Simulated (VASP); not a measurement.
**Sn2Pt: equation of state with PBE**

Sn2Pt:

```
Pt Sn
1.0
     0.00000    3.21250    3.21250
     3.21250    0.00000    3.21250
     3.21250    3.21250    0.00000
Pt Sn
1 2
Cartesian
  0.0000 0.0000 0.0000
  4.8187 4.8187 4.8187
  1.6062 1.6062 1.6062
```

| Property | Result |
| --- | --- |
| Program | VASP 6.6.1 |
| Task | equation of state |
| Functional | PBE |
| Potentials or basis | VASP PAW PBE potentials, release 64 (Pt, Sn_d) |
| Cutoff | 520 eV |
| k mesh | 7 × 7 × 7 |
| Occupations | fermi-dirac, width 0.05 eV |
| Spin | no spin polarisation |

```
Equilibrium volume : 23.43 Å³/atom (rough: see the caveat)
Bulk modulus       : 97 GPa (rough)
```

Energy against volume, from the lowest point:
```csv
volume (Å³/atom),energy (meV/atom)
20.776,114.97
21.218,76.67
21.660,47.15
22.102,25.52
22.544,10.94
22.986,2.69
23.428,0.00
```

All runs of the series together: 4.5 min on 1 thread of Intel(R) Xeon(R) Platinum 8488C (Sapphire Rapids), with other jobs on the host.

Caveat: the minimum lies near or beyond the end of the volumes run. The run has no spin-orbit coupling, so splittings on Pt are missing.
